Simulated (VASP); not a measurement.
# Ta2C (P-3m1) in VASP: notebook

The runs below take Ta2C through single point, with PBE.

Program: VASP 6.6.1. These are calculated values, not measurements. Logs are shortened: lines on timing, memory, paths and dates and some standing lists are left out, and cuts for length are marked.

### 1 Starting point

It takes space group P-3m1 (No. 164, trigonal). The conventional cell has a = 3.106 Å, b = 3.106 Å, c = 4.946 Å, α = 90.00°, β = 90.00°, γ = 120.00°. Ta (site symmetry 3m) has 3 C at 2.18 Å as nearest neighbours. C (site symmetry -3m) is surrounded by 6 Ta at 2.18 Å.

### 2 Single point, PBE

Input file INCAR:

```
ALGO = Fast
EDIFF = 1E-6
ENCUT = 450
GGA = PE
ISIF = 2
ISMEAR = 0
LASPH = True
LCHARG = False
LREAL = False
LWAVE = False
NBANDS = 22
NELM = 60
PREC = Accurate
SIGMA = 0.02
```

Input file KPOINTS:

```
k-points
0
Gamma
  5 5 3
```

Input file POSCAR:

```
Ta2C
1.0
    3.1059000000      0.0000000000      0.0000000000
   -1.5529500000      2.6897883016      0.0000000000
    0.0000000000      0.0000000000      4.9464000000
Ta C
2 1
Direct
    0.6666666667      0.3333333333      0.7479900000
    0.3333333333      0.6666666667      0.2520100000
    0.0000000000      0.0000000000      0.0000000000
```

Potentials or basis: VASP PAW PBE potentials, release 64 (Ta_sv_GW, C_GW).

Run with:

```sh
cat potpaw_PBE.64/Ta_sv_GW/POTCAR potpaw_PBE.64/C_GW/POTCAR > POTCAR
mpirun -np 1 vasp_std > vasp.out
```

OUTCAR:

```text
EDIFF = 1E-6
   ENCUT = 450
   GGA = PE
   ISIF = 2
   ISMEAR = 0
   LASPH = True
   LREAL = False
   NELM = 60
   PREC = Accurate

 ion  position               nearest neighbor table
   1  0.667  0.333  0.748-   3 2.18   3 2.18   3 2.18   2 3.04   2 3.04   2 3.04   2 3.07   2 3.07
                             2 3.07
   2  0.333  0.667  0.252-   3 2.18   3 2.18   3 2.18   1 3.04   1 3.04   1 3.04   1 3.07   1 3.07
                             1 3.07
   3  0.000  0.000  0.000-   1 2.18   2 2.18   2 2.18   1 2.18   1 2.18   2 2.18

  LATTYP: Found a hexagonal cell.
 ALAT       =     3.1059000000
 C/A-ratio  =     1.5925818603

  Lattice vectors:

 A1 = (   3.1059000000,   0.0000000000,   0.0000000000)
 A2 = (  -1.5529500000,   2.6897883016,   0.0000000000)
 A3 = (   0.0000000000,   0.0000000000,   4.9464000000)

Analysis of symmetry for initial positions (statically):
=====================================================================
 Subroutine PRICEL returns:
 Original cell was already a primitive cell.

 Routine SETGRP: Setting up the symmetry group for a
 hexagonal supercell.

 Subroutine GETGRP returns: Found 12 space group operations
 (whereof 12 operations were pure point group operations)
 out of a pool of 24 trial point group operations.

The static configuration has the point symmetry D_3d.

Analysis of symmetry for dynamics (positions and initial velocities):
=====================================================================
 Subroutine PRICEL returns:
 Original cell was already a primitive cell.

 Routine SETGRP: Setting up the symmetry group for a
 hexagonal supercell.

 Subroutine GETGRP returns: Found 12 space group operations
 (whereof 12 operations were pure point group operations)
 out of a pool of 24 trial point group operations.

The dynamic configuration has the point symmetry D_3d.

 Subroutine INISYM returns: Found 12 space group operations
 (whereof 12 operations are pure point group operations),
 and found     1 'primitive' translations

[... 75 lines left out ...]
   ISTART =      0    job   : 0-new  1-cont  2-samecut
   ICHARG =      2    charge: 1-file 2-atom 10-const
   ISPIN  =      1    spin polarized calculation?
   LNONCOLLINEAR =      F non collinear calculations
   LSORBIT =      F    spin-orbit coupling
   LASPH  =      T    aspherical Exc in radial PAW
   ENCUT  =  450.0 eV  33.07 Ry    5.75 a.u.   5.37  5.37  8.56*2*pi/ulx,y,z
   NELM   =     60;   NELMIN=  2; NELMDL= -5     # of ELM steps
   EDIFF  = 0.1E-05   stopping-criterion for ELM
   LREAL  =      F    real-space projection
   EDIFFG = 0.1E-04   stopping-criterion for IOM
   NSW    =      0    number of steps for IOM
   IBRION =     -1    ionic relax: 0-MD 1-quasi-New 2-CG
   NFREE  =      0    steps in history (QN), initial steepest desc. (CG)
   ISIF   =      2    stress and relaxation
   ISYM   =      2    0-nonsym 1-usesym 2-fastsym
   POTIM  = 0.5000    time-step for ionic-motion
   TEBEG  =    0.0;   TEEND  =   0.0 temperature during run
   PSTRESS=    0.0 pullay stress
   NELECT =      30.0000    total number of electrons
   NUPDOWN=      -1.0000    fix difference up-down
   EMIN   =  10.00;   EMAX   =-10.00  energy-range for DOS
   EFERMI =   0.00;   METHOD = LEGACY
   ISMEAR =     0;   SIGMA  =   0.02  broadening in eV -4-tet -1-fermi 0-gaus
   EFERMI_NEDOS =   21; number of points for ismear=-14 and -15
   IALGO  =     68    algorithm
   IMIX   =      4    mixing-type and parameters
     AMIX     =   0.40;   BMIX     =  1.00
     AMIX_MAG =   1.60;   BMIX_MAG =  1.00
  volume/ion in A,a.u.               =      13.77        92.95
  Fermi-wavevector in a.u.,A,eV,Ry     =   1.471353  2.780455 29.454990  2.164881
  Thomas-Fermi vector in A             =   2.586499
   LORBIT       =      0    0 simple, 1 ext, 2 COOP (PROOUT), +10 PAW based schemes
   GGA     = PE    functional components
   LHFCALC =     F    Hartree Fock is set to
   AEXX    =    0.0000 exact exchange contribution
   IVDW    =     0    specifies the selected vdW correction
   LEPSILON=     F    determine dielectric tensor
   LRPA    =     F    only Hartree local field effects (RPA)
 non-spin polarized calculation
 RMM-DIIS sequential band-by-band and
 Gauss-broadening in eV      SIGMA  =   0.02
  energy-cutoff  :      450.00
  volume of cell :       41.32
 maximum number of plane-waves:       923
 NGX is ok and might be reduce to    24
   NGX = 11   NGY = 11   NGZ = 17

 number of electron      30.0000000 magnetization

 Free energy of the ion-electron system (eV)
  ---------------------------------------------------
  ext. energy  EPLUGINS =         0.00000000
  ---------------------------------------------------
  free energy    TOTEN  =       -39.71095060 eV

  energy without entropy =      -39.71094838  energy(sigma->0) =      -39.71094949

 E-fermi :  10.8821     XC(G=0): -13.1143

 val. band max:       10.8320801093   @ k =   0.0000   0.0000   0.3333
 cond. band min:      10.9266306826   @ k =   0.0000   0.0000   0.0000
 fundamental gap:      0.0945505733
 Fermi energy:        10.8820755408

 k-point     1 :       0.0000    0.0000    0.0000
  band No.  band energies     occupation
      1     -56.9771      2.00000
      2     -56.9102      2.00000
      3     -23.9170      2.00000
      4     -23.2308      2.00000
      5     -23.2308      2.00000
      6     -23.1195      2.00000
[... 289 lines left out ...]
     21      17.3429      0.00000
     22      18.1318      0.00000

------------------------ aborting loop because EDIFF is reached ----------------------------------------

  FORCE on cell =-STRESS in cart. coord.  units (eV):
  Direction    XX          YY          ZZ          XY          YZ          ZX
  --------------------------------------------------------------------------------------
  -------------------------------------------------------------------------------------
  Total        0.6587593      0.6587593      0.2745578     -0.0000000      0.0000000      0.0000000
  in kB       25.5412737     25.5412737     10.6450938     -0.0000000      0.0000000      0.0000000
  external PRESSURE =      20.5758804 kB  Pullay stress =       0.0000000 kB

 VOLUME and BASIS-vectors are now :
 -----------------------------------------------------------------------------
  energy-cutoff  :      450.00
  volume of cell :       41.32
      direct lattice vectors                 reciprocal lattice vectors
     3.105900000  0.000000000  0.000000000     0.321967868  0.185888235  0.000000000
    -1.552950000  2.689788302  0.000000000     0.000000000  0.371776470  0.000000000
     0.000000000  0.000000000  4.946400000     0.000000000  0.000000000  0.202167233

 POSITION                                       TOTAL-FORCE (eV/Angst)
 -----------------------------------------------------------------------------------
      1.55295      0.89660      3.69986         0.000000     -0.000000     -0.482777
     -0.00000      1.79319      1.24654        -0.000000      0.000000      0.482777
      0.00000      0.00000      0.00000        -0.000000      0.000000      0.000000
 -----------------------------------------------------------------------------------
    total drift:                               -0.000000      0.000000     -0.000000

  FREE ENERGIE OF THE ION-ELECTRON SYSTEM (eV)
  ---------------------------------------------------
  free  energy   TOTEN  =       -39.7109505993 eV

  energy  without entropy=      -39.7109483842  energy(sigma->0) =      -39.71094949
```

It took 9.1 s on 1 thread of Intel Xeon 6975P-C (Granite Rapids), shared host; peak memory 0.15 GiB.

What came out:

* Free energy: -39.7110 eV
* Largest force: 0.483 eV/Å
* Band gap on the k mesh: none (metal or under the smearing width)

Forces on the atoms (eV/Å):
```
Ta   0.000  0.000 -0.483
Ta   0.000  0.000  0.483
C    0.000  0.000  0.000
```

Levels at points of the mesh, in eV from the Fermi level:
| k point | band 12 | band 13 | band 14 | band 15 | band 16 | band 17 | band 18 | band 19 |
| --- | --- | --- | --- | --- | --- | --- | --- | --- |
| (0.00, 0.00, 0.00) | -3.57 | -2.99 | 0.04 | 0.58 | 0.58 | 1.19 | 1.19 | 2.44 |

Caveat: the k mesh is coarse (spacing up to 0.47 Å⁻¹), so the values aren't converged; the cutoff is under 1.25 times the usual one of these potentials, so pressure, stress and relaxed cells hold a basis-set (Pulay) error. The run has no spin-orbit coupling, so splittings on Ta are missing.

### 3 Single point, PBE

Input file INCAR:

```
SYSTEM = Ta2C
ALGO = Fast ; EDIFF = 1E-6
ENCUT = 450 ; GGA = PE
ISIF = 2 ; ISMEAR = 0
LASPH = .TRUE. ; LCHARG = .FALSE.
LREAL = .FALSE. ; LWAVE = .FALSE.
NBANDS = 22 ; NELM = 60
PREC = Accurate ; SIGMA = 0.02
```

Input file KPOINTS:

```
k-points
0
G
  5 5 3
  0 0 0
```

POSCAR is that of step 2.

Potentials or basis: VASP PAW PBE potentials, release 64 (Ta_sv_GW, C_GW).

Run with:

```sh
cat potpaw_PBE.64/Ta_sv_GW/POTCAR potpaw_PBE.64/C_GW/POTCAR > POTCAR
mpirun -np 1 vasp_std > vasp.out
```

OUTCAR:

```text
SYSTEM = Ta2C
   EDIFF = 1E-6
   ENCUT = 450
   GGA = PE
   ISIF = 2
   ISMEAR = 0
   LASPH = .TRUE.
   LREAL = .FALSE.
   NELM = 60
   PREC = Accurate

 ion  position               nearest neighbor table
   1  0.667  0.333  0.748-   3 2.18   3 2.18   3 2.18   2 3.04   2 3.04   2 3.04   2 3.07   2 3.07
                             2 3.07
   2  0.333  0.667  0.252-   3 2.18   3 2.18   3 2.18   1 3.04   1 3.04   1 3.04   1 3.07   1 3.07
                             1 3.07
   3  0.000  0.000  0.000-   1 2.18   2 2.18   2 2.18   1 2.18   1 2.18   2 2.18

  LATTYP: Found a hexagonal cell.
 ALAT       =     3.1059000000
 C/A-ratio  =     1.5925818603

  Lattice vectors:

 A1 = (   3.1059000000,   0.0000000000,   0.0000000000)
 A2 = (  -1.5529500000,   2.6897883016,   0.0000000000)
 A3 = (   0.0000000000,   0.0000000000,   4.9464000000)

Analysis of symmetry for initial positions (statically):
=====================================================================
 Subroutine PRICEL returns:
 Original cell was already a primitive cell.

 Routine SETGRP: Setting up the symmetry group for a
 hexagonal supercell.

 Subroutine GETGRP returns: Found 12 space group operations
 (whereof 12 operations were pure point group operations)
 out of a pool of 24 trial point group operations.

The static configuration has the point symmetry D_3d.

Analysis of symmetry for dynamics (positions and initial velocities):
=====================================================================
 Subroutine PRICEL returns:
 Original cell was already a primitive cell.

 Routine SETGRP: Setting up the symmetry group for a
 hexagonal supercell.

 Subroutine GETGRP returns: Found 12 space group operations
 (whereof 12 operations were pure point group operations)
 out of a pool of 24 trial point group operations.

The dynamic configuration has the point symmetry D_3d.

 Subroutine INISYM returns: Found 12 space group operations
 (whereof 12 operations are pure point group operations),
 and found     1 'primitive' translations

----------------------------------------------------------------------------------------

                                     Primitive cell

  volume of cell :      41.3233

  direct lattice vectors                    reciprocal lattice vectors
     3.105900000  0.000000000  0.000000000     0.321967868  0.185888235  0.000000000
    -1.552950000  2.689788302  0.000000000     0.000000000  0.371776470  0.000000000
     0.000000000  0.000000000  4.946400000     0.000000000  0.000000000  0.202167233

  length of vectors
     3.105900000  3.105900000  4.946400000     0.371776470  0.371776470  0.202167233

  position of ions in fractional coordinates (direct lattice)
     0.666666667  0.333333333  0.747990000
     0.333333333  0.666666667  0.252010000
     0.000000000  0.000000000  0.000000000

  ion indices of the primitive-cell ions
   primitive index   ion index
                 1           1
                 2           2
                 3           3

----------------------------------------------------------------------------------------

 KPOINTS: k-points

[... 23 lines left out ...]
            Coordinates               Weight
  0.000000  0.000000  0.000000      1.000000
  0.200000 -0.000000  0.000000      6.000000
  0.400000  0.000000  0.000000      6.000000
  0.200000  0.200000  0.000000      6.000000
  0.400000  0.200000  0.000000      6.000000
  0.000000  0.000000  0.333333      2.000000
  0.200000 -0.000000  0.333333      6.000000
  0.000000  0.200000  0.333333      6.000000
  0.400000  0.000000  0.333333      6.000000
  0.000000  0.400000  0.333333      6.000000
  0.200000  0.200000  0.333333     12.000000
  0.400000  0.200000  0.333333     12.000000
   k-points           NKPTS =     12   k-points in BZ     NKDIM =     12   number of bands    NBANDS=     22
   number of dos      NEDOS =    301   number of ions     NIONS =      3
   total plane-waves  NPLWV =  20736
   dimension x,y,z NGX =    24 NGY =   24 NGZ =   36
   dimension x,y,z NGXF=    48 NGYF=   48 NGZF=   72
   ions per type =               2   1
   NGX,Y,Z   is equivalent  to a cutoff of  12.85, 12.85, 12.10 a.u.
   NGXF,Y,Z  is equivalent  to a cutoff of  25.69, 25.69, 24.20 a.u.
 SYSTEM =  Ta2C
   PREC   = accura    normal or accurate (medium, high low for compatibility)
   ISTART =      0    job   : 0-new  1-cont  2-samecut
   ICHARG =      2    charge: 1-file 2-atom 10-const
   ISPIN  =      1    spin polarized calculation?
   LNONCOLLINEAR =      F non collinear calculations
   LSORBIT =      F    spin-orbit coupling
   LASPH  =      T    aspherical Exc in radial PAW
   ENCUT  =  450.0 eV  33.07 Ry    5.75 a.u.   5.37  5.37  8.56*2*pi/ulx,y,z
   NELM   =     60;   NELMIN=  2; NELMDL= -5     # of ELM steps
   EDIFF  = 0.1E-05   stopping-criterion for ELM
   LREAL  =      F    real-space projection
   EDIFFG = 0.1E-04   stopping-criterion for IOM
   NSW    =      0    number of steps for IOM
   IBRION =     -1    ionic relax: 0-MD 1-quasi-New 2-CG
   NFREE  =      0    steps in history (QN), initial steepest desc. (CG)
   ISIF   =      2    stress and relaxation
   ISYM   =      2    0-nonsym 1-usesym 2-fastsym
   POTIM  = 0.5000    time-step for ionic-motion
   TEBEG  =    0.0;   TEEND  =   0.0 temperature during run
   PSTRESS=    0.0 pullay stress
   NELECT =      30.0000    total number of electrons
   NUPDOWN=      -1.0000    fix difference up-down
   EMIN   =  10.00;   EMAX   =-10.00  energy-range for DOS
   EFERMI =   0.00;   METHOD = LEGACY
   ISMEAR =     0;   SIGMA  =   0.02  broadening in eV -4-tet -1-fermi 0-gaus
   EFERMI_NEDOS =   21; number of points for ismear=-14 and -15
   IALGO  =     68    algorithm
   IMIX   =      4    mixing-type and parameters
     AMIX     =   0.40;   BMIX     =  1.00
     AMIX_MAG =   1.60;   BMIX_MAG =  1.00
  volume/ion in A,a.u.               =      13.77        92.95
  Fermi-wavevector in a.u.,A,eV,Ry     =   1.471353  2.780455 29.454990  2.164881
  Thomas-Fermi vector in A             =   2.586499
   LORBIT       =      0    0 simple, 1 ext, 2 COOP (PROOUT), +10 PAW based schemes
   GGA     = PE    functional components
   LHFCALC =     F    Hartree Fock is set to
   AEXX    =    0.0000 exact exchange contribution
   IVDW    =     0    specifies the selected vdW correction
   LEPSILON=     F    determine dielectric tensor
   LRPA    =     F    only Hartree local field effects (RPA)
 non-spin polarized calculation
 RMM-DIIS sequential band-by-band and
 Gauss-broadening in eV      SIGMA  =   0.02
  energy-cutoff  :      450.00
  volume of cell :       41.32
 maximum number of plane-waves:       923
 NGX is ok and might be reduce to    24
   NGX = 11   NGY = 11   NGZ = 17

 number of electron      30.0000000 magnetization

 Free energy of the ion-electron system (eV)
  ---------------------------------------------------
  ext. energy  EPLUGINS =         0.00000000
  ---------------------------------------------------
  free energy    TOTEN  =       -39.71095060 eV

  energy without entropy =      -39.71094838  energy(sigma->0) =      -39.71094949

 E-fermi :  10.8821     XC(G=0): -13.1143

 val. band max:       10.8320801093   @ k =   0.0000   0.0000   0.3333
 cond. band min:      10.9266306826   @ k =   0.0000   0.0000   0.0000
 fundamental gap:      0.0945505733
 Fermi energy:        10.8820755408

 k-point     1 :       0.0000    0.0000    0.0000
  band No.  band energies     occupation
      1     -56.9771      2.00000
      2     -56.9102      2.00000
      3     -23.9170      2.00000
      4     -23.2308      2.00000
      5     -23.2308      2.00000
      6     -23.1195      2.00000
[... 289 lines left out ...]
     21      17.3429      0.00000
     22      18.1318      0.00000

------------------------ aborting loop because EDIFF is reached ----------------------------------------

  FORCE on cell =-STRESS in cart. coord.  units (eV):
  Direction    XX          YY          ZZ          XY          YZ          ZX
  --------------------------------------------------------------------------------------
  -------------------------------------------------------------------------------------
  Total        0.6587593      0.6587593      0.2745578     -0.0000000      0.0000000      0.0000000
  in kB       25.5412737     25.5412737     10.6450938     -0.0000000      0.0000000      0.0000000
  external PRESSURE =      20.5758804 kB  Pullay stress =       0.0000000 kB

 VOLUME and BASIS-vectors are now :
 -----------------------------------------------------------------------------
  energy-cutoff  :      450.00
  volume of cell :       41.32
      direct lattice vectors                 reciprocal lattice vectors
     3.105900000  0.000000000  0.000000000     0.321967868  0.185888235  0.000000000
    -1.552950000  2.689788302  0.000000000     0.000000000  0.371776470  0.000000000
     0.000000000  0.000000000  4.946400000     0.000000000  0.000000000  0.202167233

 POSITION                                       TOTAL-FORCE (eV/Angst)
 -----------------------------------------------------------------------------------
      1.55295      0.89660      3.69986         0.000000     -0.000000     -0.482777
     -0.00000      1.79319      1.24654        -0.000000      0.000000      0.482777
      0.00000      0.00000      0.00000        -0.000000      0.000000      0.000000
 -----------------------------------------------------------------------------------
    total drift:                               -0.000000      0.000000     -0.000000

  FREE ENERGIE OF THE ION-ELECTRON SYSTEM (eV)
  ---------------------------------------------------
  free  energy   TOTEN  =       -39.7109505993 eV

  energy  without entropy=      -39.7109483842  energy(sigma->0) =      -39.71094949
```

stdout:

```text
POSCAR found type information on POSCAR TaC
 POSCAR found :  2 types and       3 ions
 scaLAPACK will be used
 LDA part: xc-table for (Slater+PW92), standard interpolation
 POSCAR, INCAR and KPOINTS ok, starting setup
 FFT: planning ... GRIDC
 FFT: planning ... GRID_SOFT
 FFT: planning ... GRID
 WAVECAR not read
 entering main loop
WARNING in EDDRMM: call to ZHEGV failed, returncode =   6  3     10
```

Run time: 15 s. Hardware: 1 thread of Intel Xeon Platinum 8375C at 2.90GHz (Ice Lake), shared host; peak memory 0.15 GiB.

Results:

```yaml
Free_energy: -39.7110 eV
Largest_force: 0.483 eV/Å
Band_gap_on_the_k_mesh: none (metal or under the smearing width)
```

Forces in eV/Å, atoms in the order of the input:
```
Ta   0.000  0.000 -0.483
Ta   0.000  0.000  0.483
C    0.000  0.000  0.000
```

Caveat: the k mesh is coarse (spacing up to 0.47 Å⁻¹), so the values aren't converged; the cutoff is under 1.25 times the usual one of these potentials, so pressure, stress and relaxed cells hold a basis-set (Pulay) error.

[end of part 1 of 2]
